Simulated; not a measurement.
Input and command of a calculation (plane waves; scalar-relativistic PAW potentials unless the input names others):

```yaml
crystal:
  lattice:
    - [2.9986070611, 0.0, 0.0]
    - [-1.4993035305, 2.5968698909, 0.0]
    - [0.0, 0.0, 3.6901719769]
  atoms:
    - { symbol: W, position: [0.6666666667, 0.3333333333, 0.5] }
    - { symbol: "N", position: [1.0, 0.0, 0.81824904] }
    - { symbol: "N", position: [1.0, 0.0, 0.18175096] }
basis:
  ecutwfc: 420
kpoints:
  mp_grid: { grid: [12, 12, 8] }
hamiltonian:
  xc: pbe
scf:
  occupations: { method: gaussian, width: 0.05 }
  max_iter: 80
output:
  forces: true
  eigenvalues: true
  Stress: true
```

```bash
dft run input.yaml --threads 1 --pin off --max-ram 2560MiB --backend cpu --events-out ev --progress --plain --runs-dir out
```

Question: Will this input run?

Answer: The program refuses it, because of a misspelt key (the key output.stress typed as Stress). With the key spelt rightly it is accepted.

Abridged log:
```
Error: YAML parse error: error: line 22 column 3: unknown field `Stress`, expected one of write_density, write_potential, write_potential_components, volumetric_format, write_bands, fatbands, populations, hubbard, elf, band_densities, bader, dos, optics, efg, charged_corrections, wannier, polarization, topological_invariants, transmission, current_voltage, crpa, pair_interaction, rpa_energy, embedding, core_levels, xc_energy_on_converged_density, boltztrap, local_orbitals, orbitals, eigenstates, states_by_energy, atomic_orbital_hamiltonian, active_space, given_orbital_levels, support_matrices, ...
  --> <input>:22:3
   |
20 |   forces: true
21 |   eigenvalues: true
22 |   Stress: true
   |   ^ unknown field `Stress`, expected one of write_density, write_potential, write_potential_components, volumetric_format, write_bands, fatbands, populations, hubbard, elf, band_densities, bader, dos, optics, efg, charged_corrections, wannier, polarization, topological_invariants, transmission, current_voltage, crpa, pair_interaction, rpa_energy, embedding, core_levels, xc_energy_on_converged_density, boltztrap, local_orbitals, orbitals, eigenstates, states_by_energy, atomic_orbital_hamiltonian, active_space, given_orbital_levels, support_matrices, forces, stress, cutoff_correction, eigen ...
```